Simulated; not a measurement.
MoW: the effect of functional

MoW:

```
W Mo
1.0
     1.55794   -2.20410    0.00000
     1.55794    2.20410    0.00000
     0.00000    0.00000    4.42596
W Mo
1 1
Direct
  0.50000 0.50000 0.50000
  0.00000 0.00000 0.00000
```

The cell comes from a database or a generator and needn't be the stable form of this composition.

The cell isn't the ideal one: volume scaled by 0.96.

Alike in all runs:

```yaml
Program: an electronic-structure code
Task: single point
Potentials_or_basis: built-in PAW
k_mesh: 10 × 10 × 6
Occupations: fermi-dirac, width 0.05 eV
Spin: no spin polarisation
```

```tsv
functional	cutoff	pressure (GPa)
LDA	420 eV (not typed: the program's choice for these potentials)	1.0
PBEsol	420 eV (not typed: the program's choice for these potentials)	?
r2SCAN	500 eV (not typed: the program's choice for these potentials)	12.2
```

Problem. What does the run with functional PBEsol give?

Solution. Pressure 6.6 GPa.

Caveats: the PAW data sets come from PBE, with cores solved anew for the run's functional, which leaves a small shift of forces and pressure.

Runs at the PBE level aren't shown here.

Wall times with 2 atoms in the input: PBEsol single point, 3.3 s; LDA single point, 4.5 s; r2SCAN single point, 6.1 s. They ran on one thread of Intel Xeon at 2.3 GHz. Each time covers all that its run computed. The hosts were shared with other jobs. The program was a development build.
